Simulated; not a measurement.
## CuO (Tenorite): the effect of functional

The system is CuO (Tenorite).

```
CELL_PARAMETERS angstrom
2.29404 -1.67637 0.00000
2.29404 1.67637 0.00000
-0.83268 0.00000 4.95462
ATOMIC_POSITIONS crystal
Cu 0.50000 0.00000 0.50000
Cu 0.00000 0.50000 0.00000
O 0.41840 0.58160 0.75000
O 0.58160 0.41840 0.25000
```

The cell isn't the ideal one: volume scaled by 0.94.

Alike in all runs:

- Program: an electronic-structure code
- Task: single point
- Potentials or basis: built-in PAW
- k mesh: 10 × 10 × 5
- Occupations: fermi-dirac, width 0.05 eV
- Spin: no spin polarisation

One run gave: pressure 2.1 GPa; largest force 0.27 eV/Å. Which functional did it use?
A. LDA
B. r2SCAN
C. PBE

A.

```tsv
functional	cutoff	pressure (GPa)	largest force (eV/Å)
LDA	420 eV (not typed: the program's choice for these potentials)	2.1	0.27
r2SCAN	500 eV (not typed: the program's choice for these potentials)	11.6	0.07
PBE	420 eV (not typed: the program's choice for these potentials)	19.1	0.05
```

Caveats: the run has no spin polarisation; the PAW data sets come from PBE, with cores solved anew for the run's functional, which leaves a small shift of forces and pressure (some runs).

Wall times with 4 atoms in the input: PBE single point, 4 s; LDA single point, 6.5 s; r2SCAN single point, 9.8 s. They ran on 2 threads of Arm Neoverse V1. The times give a sense of scale, and aren't a controlled comparison. The hosts were shared, so the times are rough. The program was a development build.
